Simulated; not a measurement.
The system is Ni3Se2.

```xyz
5
Lattice="3.0151 1.7408 2.4200 -3.0151 1.7408 2.4200 0.0000 -3.4815 2.4200" Properties=species:S:1:pos:R:3 pbc="T T T"
Se    0.0000    0.0000    5.4451
Se    0.0000    0.0000    1.8150
Ni   -1.5075    0.0000    3.6301
Ni    0.7538    1.3056    3.6301
Ni    0.7538   -1.3056    3.6301
```

Alike in all runs: program unnamed; functional PBE; potentials or basis built-in PAW; cutoff 420 eV (not typed: the program's choice for these potentials); k mesh 5 × 5 × 5; occupations fermi-dirac, width 0.05 eV.

The same cell was started in several ways:

```csv
start,free energy over the lowest (meV/atom),net moment (μB),site or absolute moments (μB),gap
"collinear spin, ferromagnetic start of up to 1.27 μB; fixed moment 3.8",283.7,3.80,Se +0.24; Ni +0.99,-
"non-collinear spin, random start of up to 1.12 μB",0.0,0.00,absolute 0.00,none (metal or under the smearing width)
"collinear spin, ferromagnetic start of up to 1 μB; fixed moment 3",190.2,3.00,Se +0.18; Ni +0.79,-
"collinear spin, ferromagnetic start of up to 1.5 μB; fixed moment 4.5",468.4,4.50,Se +0.28; Ni +1.12,-
"collinear spin, ferromagnetic start of up to 2 μB; fixed moment 6",1082.1,6.00,Se +0.38; Ni +1.36,-
"collinear spin, ferromagnetic start of up to 0.27 μB; fixed moment 0.8",17.3,0.80,Se +0.04; Ni +0.22,-
"collinear spin, program default start; fixed moment 0",0.0,0.00,-,-
"collinear spin, ferromagnetic start of up to 0.5 μB; fixed moment 1.5",59.5,1.50,Se +0.07; Ni +0.41,-
"collinear spin, ferromagnetic start of up to 0.73 μB; fixed moment 2.2",113.7,2.20,Se +0.12; Ni +0.59,-
```

Runs with fixed or held moments lie higher by the price of the constraint. A still lower state may exist.

Caveats: the total moment is fixed, so each spin has its own Fermi level (some runs); the starting moments weren't kept (some runs).

Timing: 9 timed runs behind this (PBE single point; inputs of 5 atoms) took 5.3 s to 4.6 min of wall time each (median 13 s), on 2 threads of Arm Neoverse V2. Launch command: `dft run input.yaml --threads 2 --pin off --max-ram 5632MiB --backend cpu --events-out ev --progress --plain --runs-dir out`. The hosts were shared, and the program was a development build.
